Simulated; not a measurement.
# Ti2CN (R-3m): notebook

One crystal, Ti2CN, is run at these levels: PBEsol; tasks: phonons, elastic constants.

Program: an electronic-structure code. These are calculated values, not measurements. Logs are shortened: lines on timing, memory, paths and dates and some standing lists are left out, and cuts for length are marked.

## 1. The structure

Symmetry: R-3m, No. 166, trigonal system. The conventional cell has a = 3.027 Å, b = 3.027 Å, c = 14.867 Å, α = 90.00°, β = 90.00°, γ = 120.00°. Around Ti (site symmetry 3m) lie 3 C at 2.14 Å and 3 N at 2.15 Å. N (site symmetry -3m) is surrounded by 6 Ti at 2.15 Å. C (site symmetry -3m) has 6 Ti at 2.14 Å as nearest neighbours.

The cell comes from a database or a generator and needn't be the stable form of this composition.

## 2. Phonons, PBEsol

File input.yaml:

```yaml
crystal:
  lattice:
    - [1.5136240179, 0.8738912342, 4.9555283065]
    - [-1.5136240179, 0.8738912342, 4.9555283065]
    - [0.0, -1.7477824684, 4.9555283065]
  atoms:
    - { symbol: Ti, position: [0.25076658, 0.25076658, 0.25076658] }
    - { symbol: Ti, position: [0.74923342, 0.74923342, 0.74923342] }
    - { symbol: "N", position: [0.5, 0.5, 0.5] }
    - { symbol: C, position: [0.0, 0.0, 0.0] }
hamiltonian:
  xc: pbesol
  pseudopotentials: { kind: paw }
kpoints:
  mp_grid: { grid: [10, 10, 10] }
scf:
  occupations: { method: fermi_dirac, width: 0.05 }
phonons:
  method: dfpt
```

Potentials or basis: built-in PAW.

Launch:

```console
$ dft run input.yaml --threads 2 --pin off --max-ram 5632MiB --backend cpu --events-out ev --progress --plain --runs-dir out
```

The program printed:

```text
Warning: RAYON_NUM_THREADS=2 ignored (pool sized by the plan → 2); use --threads N
Engine: dft, aarch64-unknown-linux-gnu
Pseudopotentials: kind: paw
Pseudopotential: Ti, paw, valence charge 12, recommended cutoff 420 eV (normal), Ti.paw
Pseudopotential: N, paw, valence charge 5, recommended cutoff 420 eV (normal), N.paw
Pseudopotential: C, paw, valence charge 4, recommended cutoff 420 eV (normal), C.paw
Functional definition: PBEsol
  exchange = pbesol_x
  correlation = pbesol_c
Crystal: 4 atoms, lattice volume = 39.329 Å³
Basis set: ecut = 420 eV, 779 PW (Γ), exchange–correlation on 72×72×72 points (8 copies of the dense FFT grid, shifted against one another)
Bands: 21, of which v1, the nominal top of the filled ones, is band 17 counted from 1 (16 counted from 0)
Symmetry: 12 space group operations
k-points: 282 of 1000 (irreducible under 2 space group operations, time reversal used)
Non-local potential: Ti, projectors of the file, l = 0: 3, l = 1: 2, l = 2: 3, l = 3: 1
Non-local potential: N, projectors of the file, l = 0: 2, l = 1: 2, l = 2: 1
Non-local potential: C, projectors of the file, l = 0: 2, l = 1: 2, l = 2: 1
PAW form: soft (Blöchl's): semilocal exchange-correlation on the pseudo side does not see the compensation charge
PAW frozen core: Ti, regenerated for the run's functional, and the local potential with it (the file was generated under x = pbe(κ = 0.804, μ = 0.2195149727645171), c = pbe(β = 0.06672455060314922))
PAW frozen core: N, regenerated for the run's functional, and the local potential with it (the file was generated under x = pbe(κ = 0.804, μ = 0.2195149727645171), c = pbe(β = 0.06672455060314922))
PAW frozen core: C, regenerated for the run's functional, and the local potential with it (the file was generated under x = pbe(κ = 0.804, μ = 0.2195149727645171), c = pbe(β = 0.06672455060314922))
PAW one-centre angular grid: Ti, 590 points (default); XC on 64 Gauss nodes
PAW one-centre angular grid: N, 110 points (default); XC on 64 Gauss nodes
PAW one-centre angular grid: C, 110 points (default); XC on 64 Gauss nodes
Initial density: superposition of atomic densities (neutral atoms: chi_scale 0, normalization atom), corrected by the library's trained network
Initial wavefunctions: pseudopotential atomic-orbital guess
Functional: x = pbesol(κ = 0.804, μ = 0.12345679012345678), c = pbesol(β = 0.046)
SCF iter   1: F=—  HF=-5578.766597 eV  |F-HF|=—  |Δ(HF+E_count)|=         —  Δρ=1.35e-2  dr2=8.46e-2  ethr=1.77e-3  ⟨swp⟩=4.7  Hψ=24816  notcnv=0
preconditioner: auto → Kerker (q_TF=auto, 2.650 Å⁻¹)  [metal: Δε(μ)=0.009 eV  Ē_g=7.648 eV  σ=0.050 eV  W_gap=0.05  n_scr=16 (ndim 8)  ℏωp=24.4 eV  f_vac=0.000  D(μ)=1.64/eV (n_scr^D=16)]
SCF iter   2: F=—  HF=-5578.750757 eV  |F-HF|=—  |Δ(HF+E_count)|=   1.58e-2  Δρ=4.75e-3  dr2=1.26e-2  ethr=2.56e-4  ⟨swp⟩=2.0  Hψ=9341  notcnv=0  defer=2
SCF iter   3: F=—  HF=-5578.748212 eV  |F-HF|=—  |Δ(HF+E_count)|=   2.55e-3  Δρ=1.05e-3  dr2=6.99e-4  ethr=3.82e-5  ⟨swp⟩=2.0  Hψ=9450  notcnv=0  defer=2
SCF iter   4: F=—  HF=-5578.748037 eV  |F-HF|=—  |Δ(HF+E_count)|=   1.74e-4  Δρ=1.90e-4  dr2=4.35e-5  ethr=2.12e-6  ⟨swp⟩=2.0  Hψ=7544  notcnv=0  defer=2
SCF iter   5: F=—  HF=-5578.748028 eV  |F-HF|=—  |Δ(HF+E_count)|=   9.30e-6  Δρ=8.98e-5  dr2=4.32e-6  ethr=1.32e-7  ⟨swp⟩=2.1  Hψ=7726  notcnv=0  defer=2
SCF iter   6: F=—  HF=-5578.748026 eV  |F-HF|=—  |Δ(HF+E_count)|=   1.51e-6  Δρ=2.75e-5  dr2=5.24e-7  ethr=1.31e-8  ⟨swp⟩=2.7  Hψ=10445  notcnv=0  defer=2
SCF iter   7: F=—  HF=-5578.748028 eV  |F-HF|=—  |Δ(HF+E_count)|=   1.55e-6  Δρ=6.99e-6  dr2=2.09e-8  ethr=1.59e-9  ⟨swp⟩=2.0  Hψ=7946  notcnv=0  defer=2
SCF iter   8: F=—  HF=-5578.748028 eV  |F-HF|=—  |Δ(HF+E_count)|=   2.85e-9  Δρ=1.79e-6  dr2=1.16e-9  ethr=6.32e-11  ⟨swp⟩=2.5  Hψ=9102  notcnv=0  defer=2
SCF iter   9: F=—  HF=-5578.748028 eV  |F-HF|=—  |Δ(HF+E_count)|=  2.36e-10  Δρ=6.21e-7  dr2=1.52e-10  ethr=3.51e-12  ⟨swp⟩=2.1  Hψ=9797  notcnv=0  defer=2
SCF iter  10: F=-5578.748028 eV  HF=-5578.748028 eV  |F-HF|=1.82e-12  |Δ(HF+E_count)|=  2.18e-11  Δρ=1.12e-7  dr2=4.25e-12  ethr=1.00e-12  ⟨swp⟩=4.1  Hψ=24736  notcnv=0
SCF 1 converged in 10 iterations: F = -5578.748028 eV  dr2 = 4.25e-12
DFPT response loops at Γ: preconditioner auto → Kerker (q_TF=auto, 2.650 Å⁻¹) (partly filled bands, converged f_vac=0.000); β = 1.00, the filter's whole step (`scf.mixing.beta` (0.50) is not read by the response loops under this deck's `scf.mixing.preconditioner`; to damp them name `kerker` or `kerker_dos`, under which they read `scf.mixing.beta`, and type it under 1.00, their step now; both keys bind the ground state too); Broyden in place of MSR1
SCF converged after 10 iterations
Free energy (F): -5578.748028 eV
Harris-Foulkes:  -5578.748028 eV  (|F-HF|=1.82e-12)
Internal energy: -5578.735600 eV  (E = F + TS)
E sigma→0 (E₀):  -5578.741814 eV
Entropy (-TS):   -0.012428 eV (-3.107 meV/atom)
Fermi energy:    15.905094 eV
--- Per-component energies (eV) ---
  E_band       = -205.458693
  E_kinetic    = 767.273682
  E_local      = -1564.695523  (includes V_loc(G=0)·N_el)
  E_nonlocal   = 85.260366
  E_hartree    = 626.704423
  E_xc         = -304.843099
  E_vxc        = -384.041694  (∫ρ·V_xc dr)
  E_paw        = -2259.934917  (= ΣΔE_a)
  E_vpaw       = -362.664722  (= ΣTr[D̂ρ^β])
  E_aug_tail   = 0.000299  (compensation charges beyond the density's cutoff)
  E_ewald      = -2928.828800
  E_core_change = 0.327968  (= ΣΔE_core)
  E_smearing   = -0.012428  (= −TS)
  E_closure    = -0.000000  (closes the sum)
  Σ components = -5578.748028   (vs F -5578.748028, Δ=0.00e0)
--- Band table (eV; the first three rows and the last of 282) ---
  k-point 0: bands = ["-41.2108", "-41.1246", "-17.9005", "-17.3706", "-17.3706", "-17.3235", "-17.3184", "-17.3184", "0.1431", "5.0551", "8.7608", "11.4710", "11.4710", "15.4976", "15.6879", "15.6879", "15.7575", "15.7803", "15.7803", "16.9076", "16.9076"]
  k-point 1: bands = ["-41.2032", "-41.1212", "-17.8780", "-17.4105", "-17.3787", "-17.3643", "-17.3297", "-17.3288", "0.2689", "5.0324", "8.9946", "11.4606", "11.5398", "14.2592", "14.6882", "14.8671", "15.7399", "16.4040", "16.6025", "17.3677", "17.9030"]
  k-point 2: bands = ["-41.1826", "-41.1129", "-17.8150", "-17.5140", "-17.4825", "-17.3995", "-17.3564", "-17.3500", "0.5848", "5.0585", "9.5681", "11.2852", "11.6970", "12.7223", "13.7214", "14.1311", "15.6907", "16.9344", "17.3414", "17.7514", "17.8936"]
  k-point 281: bands = ["-41.1704", "-41.1654", "-17.6216", "-17.6157", "-17.3470", "-17.3470", "-17.3421", "-17.3421", "0.4473", "4.1480", "11.4245", "11.8816", "12.1444", "12.1444", "13.4479", "13.4479", "16.7931", "16.7931", "16.9535", "16.9535", "17.1883"]
--- Phonons (Γ-DFPT): 6 representative perturbations + reference, on 282 of 1000 k-points (Σ response iterations 18) ---
  k mesh reduced under 2 symmetry operations, with k and −k counted as one. Each operation leaves every solved perturbation unchanged. A smaller set is not used because it would not reduce the number of displacements times k-points to solve
  ASR residual: 3.892e-4 → 0.000e0 eV/Å²; symmetrization residual: 2.745e-6 eV/Å²
  ASR residual per site (eV/Å²): 3.89e-4 3.89e-4 1.01e-5 6.72e-5
  Γ frequencies (cm⁻¹): 0.00 0.00 0.00 219.41 219.41 409.66 476.64 476.64 519.71 599.23 599.23 690.75
  non-analytic LO–TO correction: not included (Born effective charges unavailable; polar crystals: no LO–TO splitting at Γ)
```

Run time: 1.9 min. Hardware: 2 threads of Arm Neoverse V1, shared host; peak memory 1.1 GiB.

What came out:

| Item | Value |
| --- | --- |
| Free energy | -5578.7480 eV |
| Band gap on the k mesh | none (metal or under the smearing width) |
| Highest phonon frequency at Γ | 691 cm⁻¹ |

Phonon frequencies in cm⁻¹ (negative: imaginary):
| q point | frequencies |
| --- | --- |
| (0.000, 0.000, 0.000) | 0 0 0 219 219 410 477 477 520 599 599 691 |

Caveat: the PAW data sets come from PBE, with cores solved anew for the run's functional, which leaves a small shift of forces and pressure.

## 3. Elastic constants, PBEsol

Edit input.yaml of step 2 so:

```diff
@@ -17,3 +17,7 @@
   occupations: { method: fermi_dirac, width: 0.05 }
-phonons:
-  method: dfpt
+output:
+  forces: true
+  stress: true
+elastic:
+  mode: relaxed_ion
+  stencil: two_point
```

Potentials or basis: built-in PAW.

Launch:

```console
$ dft run input.yaml --threads 2 --pin off --max-ram 5632MiB --backend cpu --events-out ev --progress --plain --runs-dir out
```

Wall time 2.6 min (2 threads of Arm Neoverse V1, shared host); peak memory 0.48 GiB.

Results (log left out):

```
Free energy            : -5578.7484 eV
Pressure               : -6.8 GPa
Band gap on the k mesh : none (metal or under the smearing width)
Voigt bulk modulus     : 256 GPa
```

Levels at points of the mesh, in eV from the Fermi level:
```tsv
k point	band 14	band 15	band 16	band 17	band 18	band 19	band 20	band 21
(0.00, 0.00, 0.00)	-0.40	-0.21	-0.21	-0.15	-0.13	-0.13	1.00	1.00
(0.00, 0.00, -0.50)	-4.06	-3.66	-2.56	0.09	0.65	2.44	2.45	2.75
(0.00, -0.50, -0.50)	-3.98	-2.54	-1.68	-1.51	2.04	2.16	2.18	2.81
(-0.50, -0.50, -0.50)	-3.79	-2.44	-2.44	0.90	0.90	1.03	1.03	1.29
```

Elastic tensor in Voigt notation (GPa, in the Cartesian axes of the cell as first typed):
```
504 134 130   4   0   0
134 504 130  -4   0   0
130 130 504   0   0   0
  4  -4   0 198   0   0
  0   0   0   0 198   4
  0   0   0   0   4 185
```

Caveat: the cell is more than 3 GPa from zero pressure, which shifts response properties; elastic constants of metals need much finer meshes, so these are rough; the pressure holds a Pulay correction of +0.4 GPa for the finite cutoff; the PAW data sets come from PBE, with cores solved anew for the run's functional, which leaves a small shift of forces and pressure.
